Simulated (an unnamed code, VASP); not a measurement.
# Two plane-wave programs on VH2

```
CELL_PARAMETERS angstrom
0.00000 2.13550 2.13550
2.13550 0.00000 2.13550
2.13550 2.13550 0.00000
ATOMIC_POSITIONS crystal
V 0.00000 0.00000 0.00000
H 0.25000 0.25000 0.25000
H 0.75000 0.75000 0.75000
```

Alike in both runs: task single point; functional RPBE; k mesh 6 × 6 × 6; no spin polarisation.

```csv
,VASP,unnamed code
version,VASP 6.6.1,unnamed code
potentials or method,"VASP PAW PBE potentials, release 64 (V_sv, H)","scalar-relativistic, plane waves, PAW"
plane-wave cutoff (eV),520,420
occupations,tetrahedron,tetrahedron-uncorrected
valence electrons in the cell,15,15
```

The unnamed code gave:

- gap on the k mesh at the Fermi level (eV): none
- pressure (GPa): -3.2

Task: Estimate VASP's values.

Result: gap on the k mesh at the Fermi level (eV): none; pressure (GPa): -3.7.

A gap of «none» marks a metal or a gap that the smearing closes. The unnamed code warned: «band_table_not_solved_further».

Caveats: the k mesh is coarse (spacing up to 0.42 Å⁻¹), so the values aren't converged; the PAW data sets were made with another functional, which shifts forces and pressure a little (VASP); tetrahedron occupations give inexact forces and stress in metals.

How long it took:

- unnamed code: 2.9 s of wall time on 1 thread (processor not recorded), started by `dft run input.yaml --threads 1 --pin off --max-ram 1331MiB --backend cpu --events-out ev --progress --plain --runs-dir out`.

Each run was timed once on a shared host, so it is rough. A time includes anything else that the run computed. The unnamed code was a development build.
